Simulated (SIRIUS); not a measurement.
## Fe: equation of state with WC

Fe:

```
Fe
1.0
    -1.44300    1.44300    1.44300
     1.44300   -1.44300    1.44300
     1.44300    1.44300   -1.44300
Fe
1
Direct
  0.00000 0.00000 0.00000
```

```json
{
 "Program": "SIRIUS 7.12.0",
 "Task": "equation of state",
 "Functional": "WC",
 "Potentials or basis": "all-electron FP-LAPW",
 "Cutoff": "205 eV",
 "Basis": "apw+lo standard",
 "k mesh": "13 × 13 × 13",
 "Occupations": "fermi-dirac, width 0.05 eV",
 "Spin": "collinear spin, ferromagnetic start",
 "Starting moments": "[3.0] μB",
 "Muffin tin radii": "Fe 2.27 bohr",
 "Basis cutoff (gk_cutoff)": "3.88 1/bohr",
 "Cutoff of density and potential (pw_cutoff)": "20 1/bohr",
 "lmax of the basis": "10",
 "lmax of density and potential": "8",
 "Valence relativity": "iora",
 "Core states": "Fe 1s2s2p",
 "Local orbitals (radial functions)": "Fe 13",
 "Smallest sphere radius times basis cutoff": "8.81"
}
```

| Item | Value |
| --- | --- |
| Equilibrium volume | 10.88 Å³/atom (rough: see the caveat) |
| Bulk modulus | 283 GPa (rough) |

Energy against volume, from the lowest point:
| volume (Å³/atom) | energy (meV/atom) |
| --- | --- |
| 11.298 | 0.00 |
| 11.538 | 16.79 |
| 11.778 | 38.72 |
| 12.019 | 65.11 |
| 12.259 | 94.72 |
| 12.499 | 126.60 |
| 12.740 | 160.56 |

All runs of the series together: 3.4 min on 1 thread of Arm Neoverse V2 (shared host).

Caveat: the minimum lies near or beyond the end of the volumes run; the fit is doubtful: noisy points or a state that changes with volume.
